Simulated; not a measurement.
# Relaxation of TaS₂

All numbers below come from an electronic-structure code, DFT PBEsol, scalar-relativistic, plane waves, PAW. (420 eV cutoff, 12×12×4 k-mesh, Gaussian smearing of 0.10 eV, no spin polarisation)

What was changed in MoS2: Mo → Ta on all its sites, cell and atoms relaxed.

Spin–orbit coupling is left out, which can shift energies with elements as heavy as these.

Command:

```bash
dft run input.yaml --threads 1 --pin off --max-ram 2560MiB --backend cpu --events-out ev --progress --plain --runs-dir out
```

Input:

```yaml
crystal:
  lattice:
    - [3.2326532091, 0.0, 0.0]
    - [-1.6163266046, 2.7995598007, 0.0]
    - [0.0, 0.0, 12.9507160456]
  atoms:
    - { symbol: Ta, position: [0.6666666667, 0.3333333333, 0.25] }
    - { symbol: Ta, position: [0.3333333333, 0.6666666667, 0.75] }
    - { symbol: S, position: [0.6666666667, 0.3333333333, 0.6261196804] }
    - { symbol: S, position: [0.3333333333, 0.6666666667, 0.3738803196] }
    - { symbol: S, position: [0.6666666667, 0.3333333333, 0.8738803196] }
    - { symbol: S, position: [0.3333333333, 0.6666666667, 0.1261196804] }
basis:
  ecutwfc: 420
kpoints:
  mp_grid: { grid: [12, 12, 4] }
hamiltonian:
  xc: pbesol
scf:
  occupations: { method: gaussian, width: 0.1 }
output:
  forces: true
  stress: true
  eigenvalues: true
relax:
  adjacent_minimum: "off"
  f_tol: 0.01
  max_steps: 60
  cell: { stress_tol: 0.1 }
```

F is the free energy. Steps run on the plane waves of an earlier cell, but the last one, and at times one on the way, on a freshly chosen basis, so a repeated geometry can differ a little in energy.

At step 2 the energy rises: a step can overshoot before the optimiser corrects it.

Steps:

```csv
step,F − F(1) (eV),largest force component (eV/Å),V (Å³/atom),P (GPa)
1,0.0000,0.430,19.534,1.07
2,0.1203,0.749,21.008,-1.47
3,-0.0977,0.018,19.871,-0.51
4,-0.1005,0.020,19.621,-0.03
5,-0.1012,0.005,19.438,0.06
6,-0.1013,0.005,19.438,0.06
```

Relaxed structure:

```cif
data_structure
_symmetry_space_group_name_H-M 'P 1'
_symmetry_Int_Tables_number 1
_cell_length_a 3.2936
_cell_length_b 3.2936
_cell_length_c 12.4141
_cell_angle_alpha 90.000
_cell_angle_beta 90.000
_cell_angle_gamma 120.000
_cell_volume 116.63
loop_
_atom_site_label
_atom_site_type_symbol
_atom_site_fract_x
_atom_site_fract_y
_atom_site_fract_z
_atom_site_occupancy
Ta1 Ta 0.66667 0.33333 0.25000 1
Ta2 Ta 0.33333 0.66667 0.75000 1
S1 S 0.66667 0.33333 0.62443 1
S2 S 0.33333 0.66667 0.37557 1
S3 S 0.66667 0.33333 0.87557 1
S4 S 0.33333 0.66667 0.12443 1
```

It takes space group P6_3/mmc (No. 194, hexagonal). Conventional cell: a = 3.294 Å, b = 3.294 Å, c = 12.414 Å, α = 90.00°, β = 90.00°, γ = 120.00°. Ta (site symmetry -6m2) has 6 S at 2.46 Å as nearest neighbours. Around S (site symmetry 3m) lie 3 Ta at 2.46 Å.

The run converged. It took 45 s on 1 thread of Intel(R) Xeon(R) Platinum 8488C (Sapphire Rapids), with other jobs on the host, peak memory 0.51 GiB.